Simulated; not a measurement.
# GeSe (Pnma): relaxation of cell and atoms with RPBE+D3(BJ)

Aim: the relaxation of cell and atoms of GeSe with RPBE+D3(BJ).

Program: an electronic-structure code. These are calculated values, not measurements. Logs are shortened: lines on timing, memory, paths and dates and some standing lists are left out, and cuts for length are marked.

### Step 1. The structure

The structure is orthorhombic, space group Pnma (No. 62). Conventional cell: a = 10.790 Å, b = 3.820 Å, c = 4.380 Å, α = 90.00°, β = 90.00°, γ = 90.00°. Se (site symmetry m) is surrounded by 3 Ge at 2.54 to 2.58 Å. Ge (site symmetry m) is surrounded by 3 Se at 2.54 to 2.58 Å.

### Step 2. Relaxation of cell and atoms, RPBE+D3(BJ)

input.yaml reads:

```yaml
crystal:
  lattice:
    - [10.79, 0.0, 0.0]
    - [0.0, 3.82, 0.0]
    - [0.0, 0.0, 4.38]
  atoms:
    - { symbol: Se, position: [0.148, 0.25, 0.503] }
    - { symbol: Se, position: [0.648, 0.25, 0.997] }
    - { symbol: Se, position: [0.352, 0.75, 0.003] }
    - { symbol: Se, position: [0.852, 0.75, 0.497] }
    - { symbol: Ge, position: [0.879, 0.25, 0.106] }
    - { symbol: Ge, position: [0.379, 0.25, 0.394] }
    - { symbol: Ge, position: [0.621, 0.75, 0.606] }
    - { symbol: Ge, position: [0.121, 0.75, 0.894] }
hamiltonian:
  xc: rpbe
  pseudopotentials: { kind: paw }
  dispersion: d3bj
kpoints:
  mp_grid: { grid: [3, 7, 6] }
scf:
  occupations: { method: fermi_dirac, width: 0.05 }
output:
  forces: true
  stress: true
relax:
  f_tol: 0.01
  max_steps: 40
  cell: { stress_tol: 0.05 }
```

Potentials or basis: built-in PAW.

Run with:

```bash
dft run input.yaml --threads 4 --pin off --max-ram 11264MiB --backend cpu --events-out ev --progress --plain --runs-dir out
```

Output:

```text
Warning: RAYON_NUM_THREADS=4 ignored (pool sized by the plan → 4); use --threads N
Engine: dft, x86_64-unknown-linux-gnu
Pseudopotentials: kind: paw
Pseudopotential: Se, paw, valence charge 16, recommended cutoff 420 eV (normal), Se.paw
Pseudopotential: Ge, paw, valence charge 14, recommended cutoff 420 eV (normal), Ge.paw
Functional definition: RPBE
  parameter kappa = 0.804
  parameter beta = 0.06672455060314922
  exchange = rpbe_x(kappa = kappa, mu = beta*pi^2/3)
  correlation = pbe_c(beta = beta)
Crystal: 8 atoms, lattice volume = 180.534 Å³
Basis set: ecut = 420 eV, 3547 PW (Γ), exchange–correlation on 150×54×60 points (8 copies of the dense FFT grid, shifted against one another)
Bands: 72, of which v1, the nominal top of the filled ones, is band 60 counted from 1 (59 counted from 0)
Symmetry: 8 space group operations
Space group: Pnma (ITA 62), of the structure as read, at distance tolerance 5.7e-5 Å
k-points: 32 of 126
Non-local potential: Se, projectors of the file, l = 0: 2, l = 1: 2, l = 2: 3, l = 3: 1
Non-local potential: Ge, projectors of the file, l = 0: 2, l = 1: 2, l = 2: 3, l = 3: 1
PAW form: soft (Blöchl's): semilocal exchange-correlation on the pseudo side does not see the compensation charge
PAW frozen core: Se, regenerated for the run's functional, and the local potential with it (the file was generated under x = pbe(κ = 0.804, μ = 0.2195149727645171), c = pbe(β = 0.06672455060314922))
PAW frozen core: Ge, regenerated for the run's functional, and the local potential with it (the file was generated under x = pbe(κ = 0.804, μ = 0.2195149727645171), c = pbe(β = 0.06672455060314922))
PAW one-centre angular grid: Se, 590 points (default); XC on 64 Gauss nodes
PAW one-centre angular grid: Ge, 590 points (default); XC on 64 Gauss nodes
Initial density: superposition of atomic densities (neutral atoms: chi_scale 0, normalization atom), corrected by the library's trained network
Initial wavefunctions: pseudopotential atomic-orbital guess
Functional: x = rpbe, c = pbe(β = 0.06672455060314922)
SCF iter   1: F=—  HF=-39116.413243 eV  |F-HF|=—  |Δ(HF+E_count)|=         —  Δρ=2.34e-3  dr2=7.69e-3  ethr=1.77e-3  ⟨swp⟩=6.2  Hψ=8105  notcnv=0  defer=7
preconditioner: auto → Resta (q_TF=auto, 2.549 Å⁻¹)  ε∞=2.7  [insulator: Δε(μ)=0.676 eV  Ē_g=18.761 eV  σ=0.050 eV  W_gap=1.00  n_scr=56 (ndim 8)  ℏωp=24.7 eV  f_vac=0.000  D(μ)=0.00/eV (n_scr^D=0)  ε∞_Penn≈2.7]
SCF iter   2: F=—  HF=-39116.410897 eV  |F-HF|=—  |Δ(HF+E_count)|=   2.35e-3  Δρ=1.22e-3  dr2=2.29e-3  ethr=6.41e-6  ⟨swp⟩=2.0  Hψ=4576  notcnv=0  defer=44
SCF iter   3: F=—  HF=-39116.411584 eV  |F-HF|=—  |Δ(HF+E_count)|=   6.87e-4  Δρ=4.79e-4  dr2=3.49e-4  ethr=1.90e-6  ⟨swp⟩=2.0  Hψ=2696  notcnv=0  defer=44
SCF iter   4: F=—  HF=-39116.411757 eV  |F-HF|=—  |Δ(HF+E_count)|=   1.73e-4  Δρ=1.12e-4  dr2=2.58e-5  ethr=2.91e-7  ⟨swp⟩=2.2  Hψ=3541  notcnv=0  defer=44
SCF iter   5: F=—  HF=-39116.411735 eV  |F-HF|=—  |Δ(HF+E_count)|=   2.21e-5  Δρ=2.39e-5  dr2=1.12e-6  ethr=2.15e-8  ⟨swp⟩=2.0  Hψ=2857  notcnv=0  defer=44
SCF iter   6: F=-39116.411737 eV  HF=-39116.411737 eV  |F-HF|=8.15e-8  |Δ(HF+E_count)|=   1.84e-6  Δρ=5.87e-6  dr2=7.78e-8  ethr=8.33e-11  ⟨swp⟩=2.6  Hψ=8499  notcnv=0
WARN: dispersion: an atom stands within reach of a switch of its C6 between two reference coordination numbers of its element: through that C6 alone, e_disp changes by 0.025 eV or more while the distances to its neighbours run over a stretch of 0.05 Å that contains this geometry (sites counted from 0 in the run's list of atoms or, in a supercell that it derives, in that cell's: here a list of 8) — site 4 (Ge): coordination number 3.429 (about 3.21 to 3.65 with every neighbour 0.05 Å farther or nearer), switch near 3.408 between the references 3.897 (weight 0.54) and 2.919 (weight 0.46), e_disp changing by some 0.14 eV; site 5 (Ge): coordination number 3.429 (about 3.21 to 3.65 with every neighbour 0.05 Å farther or nearer), switch near 3.408 between the references 3.897 (weight 0.54) and 2.919 (weight 0.46), e_disp changing by some 0.14 eV; site 6 (Ge): coordination number 3.429 (about 3.21 to 3.65 with every neighbour 0.05 Å farther or nearer), switch near 3.408 between the references 3.897 (weight 0.54) and 2.919 (weight 0.46), e_disp changing by some 0.14 eV; site 7 (Ge): coordination number 3.429 (about 3.21 to 3.65 with every neighbour 0.05 Å farther or nearer), switch near 3.408 between the references 3.897 (weight 0.54) and 2.919 (weight 0.46), e_disp changing by some 0.14 eV; some 0.57 eV in sum. This is how the published method behaves, and the energy and the forces stay consistent. Where you compare this geometry's total energy with another's, compare their components.e_disp too, and, where the geometries are yours to choose, keep both on one side of the switch, which a site's coordination number tells: a relaxation that ends in reach of it can search the other side under relax.adjacent_minimum: search, except where no move that the cell, the constraints and the symmetry allow carries the atom there
SCF 1 converged in 6 iterations: F = -39116.411737 eV  dr2 = 7.78e-8
relax step   1: F+E_penalty+E_count = -39116.41173675 eV  Δ(F+E_penalty+E_count) = +0.000e0 eV  max|allowed force component| = 1.747e-1 eV/Å  Δτ_max = 0.0000 Å  P = +1.857 GPa  Ω = 180.534 Å³  (6 SCF iters, dr2 threshold 1.00e-7 eV, accepted)
[... 168 lines left out ...]
Fermi energy:    9.275248 eV
--- Per-component energies (eV) ---
  E_band       = -2054.725012
  E_kinetic    = 910.175728
  E_local      = -18631.808440  (includes V_loc(G=0)·N_el)
  E_nonlocal   = -734.188984
  E_hartree    = 8687.285510
  E_xc         = -718.890104
  E_vxc        = -647.799764  (∫ρ·V_xc dr)
  E_paw        = -15748.643555  (= ΣΔE_a)
  E_vpaw       = -325.673312  (= ΣTr[D̂ρ^β])
  E_aug_tail   = -0.001243  (compensation charges beyond the density's cutoff)
  E_ewald      = -12866.872735
  E_disp       = -11.705419  (pairwise vdW)
  E_core_change = -1.826022  (= ΣΔE_core)
  E_smearing   = -0.000020  (= −TS)
  E_closure    = 0.000000  (closes the sum)
  Σ components = -39116.475284   (vs F -39116.475284, Δ=0.00e0)
--- Forces (eV/Å), atoms counted from 1 ---
  atom   1  Se    -0.00010188     0.00000000     0.00084758
  atom   2  Se    -0.00010188     0.00000000    -0.00084758
  atom   3  Se     0.00010188     0.00000000     0.00084758
  atom   4  Se     0.00010188     0.00000000    -0.00084758
  atom   5  Ge    -0.00154054     0.00000000     0.00091371
  atom   6  Ge    -0.00154054     0.00000000    -0.00091371
  atom   7  Ge     0.00154054     0.00000000     0.00091371
  atom   8  Ge     0.00154054     0.00000000    -0.00091371
  max |Σ_I F_I| component: 6.51e-19 eV/Å
--- Stress (GPa, compression-positive) ---
       -0.014268       0.000000      -0.000000
        0.000000       0.000890      -0.000000
       -0.000000      -0.000000      -0.011269
  P = ⅓ Tr σ = -0.0082 GPa (-0.082 kbar)
--- Relaxed structure (12 steps of the walk, 11 accepted, 1 SCFs on fresh bases) ---
  F+E_penalty+E_count = -39116.47528422 eV   max|allowed force component| = 1.541e-3 eV/Å   (the final SCF, on the basis selected at the relaxed cell)
  cell:  # Å, volume = 182.7721 Å³
    - [10.73743882572024, -1.3604275206225328e-32, -1.2409360504805017e-33]
    - [-5.07668414056913e-33, 3.868846857275325, 5.3370515697320885e-33]
    - [-5.037349305935679e-34, 6.1194465642477876e-33, 4.39974544997536]
  atoms:
    - { symbol: Se, position: [0.13918978026521717, 0.25, 0.5039648811023605] }
    - { symbol: Se, position: [0.6391897802652171, 0.25, 0.9960351188976394] }
    - { symbol: Se, position: [0.36081021973478283, 0.75, 0.003964881102360563] }
    - { symbol: Se, position: [0.8608102197347827, 0.75, 0.4960351188976394] }
    - { symbol: Ge, position: [0.8723699358122277, 0.25, 0.09420815946729409] }
    - { symbol: Ge, position: [0.3723699358122273, 0.25, 0.4057918405327059] }
    - { symbol: Ge, position: [0.6276300641877727, 0.75, 0.594208159467294] }
    - { symbol: Ge, position: [0.12763006418777262, 0.75, 0.905791840532706] }
```

Run time: 96 s. Hardware: 4 threads of Intel Xeon at 2.70GHz, shared host; peak memory 0.85 GiB.

Results:

```yaml
Free_energy: -39116.4753 eV
Relaxed_volume: 22.85 Å³/atom
Relaxed_cell: a = 10.737 Å, b = 3.869 Å, c = 4.400 Å, α = 90.00°, β = 90.00°, γ = 90.00°
Space_group_after_relaxing_to_0.05_Å: Pnma (No. 62)
Energy_gained_by_relaxing: 7.9 meV/atom
Ionic_steps: 12
Pressure_after_relaxing: 0.0 GPa
Band_gap_on_the_k_mesh: 0.80 eV
```

Step by step:
| step | energy change (eV) | largest force (eV/Å) | volume (Å³) |
| --- | --- | --- | --- |
| 1 | 0.0000 | 0.1820 | 180.53 |
| 2 | -0.0173 | 0.2336 | 184.63 |
| 3 | -0.0345 | 0.1718 | 183.12 |
| 4 | -0.0424 | 0.1524 | 183.06 |
| 5 | -0.0576 | 0.0843 | 182.63 |
| 6 | -0.0600 | 0.0701 | 182.71 |
| 7 | -0.0623 | 0.0190 | 182.66 |
| 8 | -0.0629 | 0.0084 | 182.93 |
| 9 | -0.0632 | 0.0076 | 182.58 |
| 10 | -0.0632 | 0.0073 | 182.82 |
| 11 | -0.0633 | 0.0018 | 182.77 |
| 12 | -0.0635 | 0.0018 | 182.77 |

Final structure:
```
Se Ge
1.0
    10.73744    0.00000    0.00000
     0.00000    3.86885    0.00000
     0.00000    0.00000    4.39975
Se Ge
4 4
Direct
  0.13919 0.25000 0.50396
  0.63919 0.25000 0.99604
  0.36081 0.75000 0.00396
  0.86081 0.75000 0.49604
  0.87237 0.25000 0.09421
  0.37237 0.25000 0.40579
  0.62763 0.75000 0.59421
  0.12763 0.75000 0.90579
```

Caveat: odd divisions of the mesh miss points on the zone boundary, where band edges often lie, so the gap on the mesh can be too wide; the plane-wave basis is chosen anew once the cell has moved, so the energies of steps on either side of that aren't comparable; the PAW data sets come from PBE, with cores solved anew for the run's functional, which leaves a small shift of forces and pressure. A k mesh can miss the band edges.
